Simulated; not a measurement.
Crystal: TiCo3.

```
Co Ti
1.0
     3.57100    0.00000    0.00000
     0.00000    3.57100    0.00000
     0.00000    0.00000    3.57100
Co Ti
3 1
Direct
  0.50000 0.50000 0.00000
  0.50000 0.00000 0.50000
  0.00000 0.50000 0.50000
  0.00000 0.00000 0.00000
```

Program: an electronic-structure code. Alike in all runs: task single point; level PBE; potentials or basis built-in PAW; cell as given; cutoff (eV) 420; smearing fermi-dirac 0.05 eV. Hardware: 2 threads of Arm Neoverse V2 (shared host).

Q: Order these runs on this cell by their wall time, lowest first.
A. spin collinear, ferromagnetic start; fixed moment (μB) 8.8; k mesh 6 × 6 × 6
B. spin collinear, random start; k mesh 8 × 8 × 8
C. spin collinear, ferrimagnetic start; k mesh 8 × 8 × 8
D. spin off; k mesh 8 × 8 × 8

A: D (1.6 s), A (3.9 s), C (21 s), B (110 s).

Caveats: the starting moments weren't kept (some runs); the total moment is fixed, so each spin has its own Fermi level (some runs).
